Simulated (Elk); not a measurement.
WC (Qusongite): equation of state with LDA

Crystal: WC (Qusongite).

```
CELL_PARAMETERS angstrom
2.90650 0.00000 0.00000
-1.45325 2.51710 0.00000
0.00000 0.00000 2.83660
ATOMIC_POSITIONS crystal
W 0.00000 0.00000 0.00000
C 0.66667 0.33333 0.50000
```

| Property | Result |
| --- | --- |
| Program | Elk 11.2.3 (patched build) |
| Task | equation of state |
| Functional | LDA |
| Potentials or basis | APW+lo converged |
| rgkmax | 10 |
| k mesh | 10 × 10 × 9 |
| Occupations | fermi-dirac, width 0.05 eV |
| Spin | no spin polarisation |

```
Equilibrium volume                        : 10.13 Å³/atom
Bulk modulus at fixed shape and positions : 425 GPa
Pressure derivative of the bulk modulus   : 4.2
```

Energy against volume, from the lowest point:
```
volume (Å³/atom)  energy (meV/atom)
           9.754              19.73
           9.961               3.72
          10.169               0.00
          10.376               7.36
          10.584              24.64
          10.791              50.88
          10.999              85.12
```

All runs of the series together: 35 min on 2 threads of Arm Neoverse V2 (shared host).

Caveat: the cell was scaled at fixed shape and fractional positions, which overstates the stiffness of a crystal with free parameters, most of all of layers and chains. The run has no spin-orbit coupling, so splittings on W are missing.
